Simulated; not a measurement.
Superlattices of relaxed bulk GaAs (F-43m, 23.71 Å³/atom, gap on the mesh 0.16 eV) and GaP in the same structure; m/n counts planes of the exchanged element, first for GaAs. Cell and atoms are relaxed, and the formation energy counts from both relaxed end members.

These are results of DFT PBE, scalar-relativistic, plane waves, PAW, not measurements.

Cutoff 420 eV, Gaussian smearing of 0.10 eV, energies at zero smearing, symmetry of each start kept, no spin polarisation.

```json
{"start": "2/4 along [001]", "atoms": "12", "k mesh": "8×8×2", "formation energy (meV/atom)": "7.0", "volume (Å³/atom)": "21.77", "gap on the mesh (eV)": "1.01"}
{"start": "3/1 along [110]", "atoms": "8", "k mesh": "8×6×4", "formation energy (meV/atom)": "5.7", "volume (Å³/atom)": "22.95", "gap on the mesh (eV)": "0.47"}
{"start": "2/1 along [001]", "atoms": "6", "k mesh": "8×8×8", "formation energy (meV/atom)": "8.0", "volume (Å³/atom)": "22.73", "gap on the mesh (eV)": "0.58"}
{"start": "1/5 along [111]", "atoms": "12", "k mesh": "12×12×2", "formation energy (meV/atom)": "4.9", "volume (Å³/atom)": "21.32", "gap on the mesh (eV)": "1.13"}
```

Timing: 9 timed runs behind this (inputs of 2 to 12 atoms) took 4 s to 4.2 min of wall time each (median 33 s), on 1 to 2 threads of various Arm Neoverse and Intel Xeon processors (where recorded). Some hosts were shared with other jobs. The program was a development build.
